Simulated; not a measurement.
Crystal: ZrTiN2.

```
CELL_PARAMETERS angstrom
3.15874 0.00000 0.00000
0.00000 3.15874 0.00000
0.00000 0.00000 4.45966
ATOMIC_POSITIONS crystal
Zr 0.00000 0.00000 0.00000
Ti 0.50000 0.50000 0.50000
N 0.50000 0.50000 0.00000
N 0.00000 0.00000 0.50000
```

The cell comes from a database or a generator and needn't be the stable form of this composition.

Base run:

| Item | Value |
| --- | --- |
| Program | unnamed code |
| Functional | PBEsol |
| Potentials or basis | built-in PAW |
| Cutoff | 420 eV (not typed: the program's choice for these potentials) |
| k mesh | 8 × 8 × 6 |
| Occupations | fermi-dirac, width 0.05 eV |
| Spin | no spin polarisation |
| Hubbard terms | Ti d U = 8 eV, Zr d U = 8 eV |

Its results: band gap on the k mesh none (metal or under the smearing width); pressure 4.4 GPa.

Problem. After a change of settings the same cell gave: band gap on the k mesh none (metal or under the smearing width); pressure -2.9 GPa. Which change was it?
A. hubbard terms from Ti d U = 8 eV, Zr d U = 8 eV to Ti d U = 6 eV, Zr d U = 6 eV
B. hubbard terms from Ti d U = 8 eV, Zr d U = 8 eV to Ti d U = 5 eV, Zr d U = 5 eV
C. hubbard terms from Ti d U = 8 eV, Zr d U = 8 eV to none; hubbard projectors from ortho-atomic (the default) to none

Solution. B.

Caveats: U without spin polarisation on a metal has little footing; the PAW data sets come from PBE, with cores solved anew for the run's functional, which leaves a small shift of forces and pressure; the density of states is complete only up to the lowest level of the last band computed.

Cost: 8 timed runs behind this (inputs of 4 atoms) took 1.8 to 3.1 s of wall time each (median 3 s), on 2 threads of AMD EPYC 9R45 (Zen 5). Launch command: `dft run input.yaml --threads 2 --pin off --max-ram 5632MiB --backend cpu --events-out ev --progress --plain --runs-dir out`. The hosts were shared, and the program was a development build.
